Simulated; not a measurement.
## TlI under changes of volume

One of the cells (36.991 Å³/atom); the others are scaled copies at fixed shape and fractional positions:

```
Tl I
1.0
     4.19800    0.00000    0.00000
     0.00000    4.19800    0.00000
     0.00000    0.00000    4.19800
Tl I
1 1
Cartesian
  0.0000 0.0000 0.0000
  2.0990 2.0990 2.0990
```

| Property | Result |
| --- | --- |
| Program | unnamed code |
| Functional | LDA |
| Potentials or basis | all-electron LAPW, scalar-relativistic |
| Cutoff | 128 eV (chosen from the basis error) |
| Basis error allowed | 0.001 eV/atom |
| k mesh | 6 × 6 × 6 |
| Occupations | fermi-dirac, width 0.05 eV |
| Spin | no spin polarisation |

| volume (Å³/atom) | energy over the lowest point (meV/atom) | pressure (GPa) | gap on the mesh (eV) |
| --- | --- | --- | --- |
| 34.772 | 0.00 | -0.9 | 1.24 |
| 35.511 | ? | ? | ? |
| 36.251 | 12.58 | -1.8 | 1.40 |
| 36.991 | 21.61 | -2.1 | 1.47 |
| 37.731 | 32.18 | -2.4 | 1.53 |
| 38.471 | 44.06 | -2.7 | 1.59 |
| 39.211 | 57.09 | -2.9 | 1.65 |

Question: What does the run at 35.511 Å³/atom give?

Answer: Energy over the lowest point 5.29 meV/atom; pressure -1.4 GPa; gap on the mesh 1.32 eV.

Worked out: A Birch-Murnaghan fit of order 3 (a polynomial in V^(-2/3)) to the other rows has no minimum within the range. It gives 5.28 meV/atom at 35.511 Å³/atom, against the run's 5.29, and -dE/dV = -1.4 GPa, against -1.4. A parabola through the other rows of the gap, of slope 3.77 eV per unit of ln V there, gives 1.32 eV, against the run's 1.32.

Energies are extrapolated to zero smearing.

Caveats: spin-orbit coupling is left out, which as a rule narrows the gap of such compounds by several tenths of an eV.

A mesh can miss the band edges.

Time and hardware: 7 timed runs behind this (LDA single point; inputs of 2 atoms) took 3.9 to 4.2 s of wall time each (median 4 s), on one thread of Intel Xeon Platinum 8488C (Sapphire Rapids). Launch command: `dft run input.yaml --threads 1 --pin off --max-ram 3072MiB --backend cpu --events-out ev --progress --plain --runs-dir out`. The hosts were shared, so the times are rough. The program was a development build.
